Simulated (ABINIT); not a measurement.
SrTe:

```
Te Sr
1.0
     4.08792    0.00000    0.00000
     0.00000    4.08792    0.00000
     0.00000    0.00000    4.08792
Te Sr
1 1
Direct
  0.50000 0.50000 0.50000
  0.00000 0.00000 0.00000
```

The cell comes from a database or a generator and needn't be the stable form of this composition.

| Quantity | Value |
| --- | --- |
| Program | ABINIT 10.8.3 (patched build) |
| Task | single point |
| Functional | PBE |
| Potentials or basis | JTH PAW PBE v2.0 |
| Cutoff | 408 eV |
| k mesh | 7 × 7 × 7 |
| Occupations | fermi-dirac, width 0.05 eV |
| Spin | no spin polarisation |

On this cell: pressure -0.1 GPa; largest force zero by symmetry; band gap on the k mesh 0.86 eV, direct.

The same run follows on a disturbed copy (atoms moved at random, drawn with an rms of 0.05 Å):

```
Te Sr
1.0
     4.08792    0.00000    0.00000
     0.00000    4.08792    0.00000
     0.00000    0.00000    4.08792
Te Sr
1 1
Direct
  0.50365 0.49729 0.49736
  0.00154 0.98420 0.99645
```

What changes?

The energy moves by +0.7 meV/atom; pressure -0.1 GPa; largest force 0.048 eV/Å; band gap on the k mesh 0.86 eV, direct.

Forces on the atoms (eV/Å):
```
Te  -0.009 -0.047 -0.001
Sr   0.009  0.047  0.001
```

Caveats: spin-orbit coupling is left out, which moves the levels of the heavy elements; an odd mesh through Γ misses points on the zone boundary, where band edges often lie.

Run times: of two timed runs behind this (PBE single point; inputs of 2 atoms), the shorter took 8.6 s of wall time and the longer 54 s, on one thread of Arm Neoverse V2. Launch command: `abinit run.abi > log 2>&1`. The hosts were shared with other jobs.
